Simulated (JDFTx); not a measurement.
ZrN, 4 atoms in the cell. It takes space group P-3m1 (No. 164, trigonal). The conventional cell has a = 3.209 Å, b = 3.209 Å, c = 5.517 Å, α = 90.00°, β = 90.00°, γ = 120.00°. Zr (site symmetry 3m) is surrounded by 6 N at 2.29 to 2.33 Å. Around N (site symmetry -3m) lie 6 Zr at 2.29 Å. N (site symmetry -3m) has 6 Zr at 2.33 Å as nearest neighbours. The cell comes from a database or a generator and needn't be the stable form of this composition.

* Program: JDFTx 1.7.0 (patched build)
* Task: single point
* Functional: PBEsol
* Potentials or basis: PseudoDojo-SR-PBEsol-0.4.1-standard with smoothed tails
* Cutoff: 1143 eV
* Density cutoff: 9143 eV
* k mesh: 10 × 10 × 5
* Occupations: fermi-dirac, width 0.05 eV
* Spin: no spin polarisation
* Local potential set to -Z/r beyond: 6 bohr
* Bands: 24
* Density cutoff over wavefunction cutoff: 8
* Max SCF steps: 100
* SCF threshold on the energy: 1e-09 Ha
* Solver of the electrons: scf
* Further solve for the empty bands: yes

Potentials or basis: PseudoDojo-SR-PBEsol-0.4.1-standard with smoothed tails.

Run with:

```sh
$ jdftx -c 1 -i ZrN.in -o ZrN.out
```

Hardware: 1 thread of Intel(R) Xeon(R) 6975P-C (Granite Rapids), with other jobs on the host.

Q: Estimate the wall time of this run.

A: Run time: 2.6 min on 1 thread of Intel(R) Xeon(R) 6975P-C (Granite Rapids), on a shared host, peak memory 0.36 GiB. Counts: scf iterations 15, bands 24, k points 58, plane waves 4316.
